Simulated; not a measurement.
Crystal: EuZn2P2.

```
Eu Zn P
1.0
     4.06419    0.00000    0.00000
    -2.03209    3.51969    0.00000
     0.00000    0.00000    6.91073
Eu Zn P
1 2 2
Cartesian
  0.0000 0.0000 0.0000
  0.0000 2.3465 4.3818
  2.0321 1.1732 2.5289
  0.0000 2.3465 1.8675
  2.0321 1.1732 5.0432
```

The cell is a database's computed one.

- Program: an electronic-structure code
- Task: relaxation of cell and atoms
- Functional: PBEsol
- Potentials or basis: built-in PAW
- Cutoff: 420 eV (not typed: the program's choice for these potentials)
- k mesh: 8 × 8 × 4
- Occupations: fermi-dirac, width 0.05 eV
- Spin: collinear spin, ferromagnetic start
- Starting moments: [7.0, 0.0, 0.0, 0.0, 0.0] μB

At the start: volume 19.77 Å³/atom.

Where does the relaxation end?

It ends after 5 steps and the volume is 18.81 Å³/atom (-4.9 %); space group P-3m1 (No. 164, to 0.05 Å); moment 6.99 μB per cell.

The path:
| step | energy change (eV) | largest force (eV/Å) | volume (Å³) |
| --- | --- | --- | --- |
| 1 | 0.0000 | 0.1384 | 98.86 |
| 2 | -0.0494 | 0.2717 | 93.09 |
| 3 | -0.0609 | 0.0186 | 94.14 |
| 4 | -0.0610 | 0.0083 | 94.05 |
| 5 | -0.0588 | 0.0086 | 94.05 |

Final structure:
```
CELL_PARAMETERS angstrom
4.02084 0.00000 0.00000
-2.01042 3.48215 0.00000
0.00000 0.00000 6.71729
ATOMIC_POSITIONS crystal
Eu 0.00000 0.00000 0.00000
Zn 0.33333 0.66667 0.63571
Zn 0.66667 0.33333 0.36429
P 0.33333 0.66667 0.26510
P 0.66667 0.33333 0.73490
```

Caveat: the plane-wave basis is chosen anew once the cell has moved, so the energies of steps on either side of that aren't comparable; a cell with one magnetic atom can't hold antiferromagnetic order, which such compounds often take; without U or exact exchange the f levels are misplaced, which can close gaps and shift moments and volumes; the PAW data sets come from PBE, with cores solved anew for the run's functional, which leaves a small shift of forces and pressure.

The PBEsol cell relaxation behind this (5 atoms in its input) took 90 s of wall time on 2 threads of Intel Xeon at 2.5 GHz (Skylake/Cascade Lake), with a peak memory of 0.58 GiB. Launch command: `dft run input.yaml --threads 2 --pin off --max-ram 5632MiB --backend cpu --events-out ev --progress --plain --runs-dir out`. The host was shared, and the program was a development build.
